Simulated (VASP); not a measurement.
Sr3V2O8: single point with PBE

Crystal: Sr3V2O8.

```
Sr V O
1.0
     2.84462    1.64234    6.72668
    -2.84462    1.64234    6.72668
     0.00000   -3.28469    6.72668
Sr V O
3 2 8
Direct
  0.00000 0.00000 0.00000
  0.79823 0.79823 0.79823
  0.20177 0.20177 0.20177
  0.59405 0.59405 0.59405
  0.40595 0.40595 0.40595
  0.67832 0.67832 0.67832
  0.32168 0.32168 0.32168
  0.73092 0.23490 0.73092
  0.73092 0.73092 0.23490
  0.23490 0.73092 0.73092
  0.26908 0.76510 0.26908
  0.76510 0.26908 0.26908
  0.26908 0.26908 0.76510
```

```json
{
 "Program": "VASP 6.6.1",
 "Task": "single point",
 "Functional": "PBE",
 "Potentials or basis": "VASP PAW PBE potentials, release 64 (Sr_sv, V_sv, O)",
 "Cutoff": "520 eV",
 "k mesh": "6 × 6 × 6",
 "Occupations": "gaussian, width 0.02 eV",
 "Spin": "no spin polarisation",
 "Dipole correction": "no",
 "Further INCAR settings": "ALGO = Fast; EDIFF = 1e-06; NBANDS = 64"
}
```

```
Pressure               : 0.7 GPa
Largest force          : 0.125 eV/Å
Band gap on the k mesh : 3.58 eV, indirect (least direct gap 3.75 eV)
```

Forces on the atoms (eV/Å):
```
Sr   0.000  0.000  0.000
Sr   0.000  0.000  0.015
Sr   0.000  0.000 -0.015
V    0.000  0.000 -0.027
V    0.000  0.000  0.027
O    0.000  0.000  0.125
O    0.000  0.000 -0.125
O    0.095 -0.055 -0.048
O    0.000  0.110 -0.048
O   -0.095 -0.055 -0.048
O   -0.095  0.055  0.048
O    0.095  0.055  0.048
O    0.000 -0.110  0.048
```

Stress tensor (GPa, compression positive):
```
0.62 0.00 0.00
0.00 0.62 0.00
0.00 0.00 0.94
```

Levels at points of the mesh, in eV from the valence-band top:
```csv
k point,band 50,band 51,band 52,band 53,band 54,band 55
"(0.00, 0.00, 0.00)",-0.33,-0.27,-0.02,3.86,3.86,3.87
"(0.50, 0.00, 0.00)",-0.37,-0.31,-0.20,3.58,4.02,4.07
"(0.50, 0.50, 0.00)",-0.41,-0.23,-0.07,3.84,3.86,4.00
"(0.50, 0.50, 0.50)",-0.03,0.00,0.00,3.81,3.81,3.91
```

It took 22 min on 1 thread of Intel(R) Xeon(R) Platinum 8488C (Sapphire Rapids) (shared host), peak memory 0.61 GiB.

A k mesh can miss the band edges. Expect the measured gap to be larger: semilocal functionals such as PBE lack the derivative discontinuity.
